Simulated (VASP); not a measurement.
Crystal: LiGa.

```
Li Ga
1.0
     0.00000    3.08091    3.08091
     3.08091    0.00000    3.08091
     3.08091    3.08091    0.00000
Li Ga
2 2
Direct
  0.00000 0.00000 0.00000
  0.25000 0.25000 0.25000
  0.50000 0.50000 0.50000
  0.75000 0.75000 0.75000
```

The cell comes from a database or a generator and needn't be the stable form of this composition.

* Program: VASP 6.6.1
* Task: relaxation of cell and atoms
* Functional: PBE
* Dispersion: D3(BJ)
* Potentials or basis: VASP PAW PBE potentials, release 64 (Li_sv, Ga_d)
* Cutoff: 600 eV
* k mesh: 14 × 14 × 14
* Occupations: gaussian, width 0.1 eV
* Spin: no spin polarisation

At the start: pressure -1.4 GPa; volume 14.62 Å³/atom.

Problem. How do energy, volume and symmetry change on relaxing?

Solution. Over 3 steps the energy falls by 2.0 meV/atom and the volume is 14.20 Å³/atom (-2.9 %); space group Fd-3m (No. 227, to 0.05 Å).

The path:
```
step  energy change (eV)  largest force (eV/Å)  pressure (GPa)  volume (Å³)
   1              0.0000                0.0000           -1.44        58.49
   2             -0.0069                0.0000           -0.54        57.38
   3             -0.0080                0.0000           -0.04        56.79
```

Final structure:
```cif
data_structure
_symmetry_space_group_name_H-M 'P 1'
_symmetry_Int_Tables_number 1
_cell_length_a 4.3144
_cell_length_b 4.3144
_cell_length_c 4.3144
_cell_angle_alpha 60.000
_cell_angle_beta 60.000
_cell_angle_gamma 60.000
_cell_volume 56.79
loop_
_atom_site_label
_atom_site_type_symbol
_atom_site_fract_x
_atom_site_fract_y
_atom_site_fract_z
_atom_site_occupancy
Li1 Li 0.00000 0.00000 0.00000 1
Li2 Li 0.25000 0.25000 0.25000 1
Ga1 Ga 0.50000 0.50000 0.50000 1
Ga2 Ga 0.75000 0.75000 0.75000 1
```

Caveat: the cutoff is under 1.25 times the usual one of these potentials, so pressure, stress and relaxed cells hold a basis-set (Pulay) error; pairwise dispersion overbinds metals, which lowers pressure and volume.

Cost: the PBE+D3(BJ) cell relaxation behind this (4 atoms in its input) needed 8.6 min of wall time on one MPI rank of Intel Xeon Platinum 8375C (Ice Lake). Launch command: `mpirun -np 1 vasp_std > vasp.out`. The host was shared, so the time is rough.
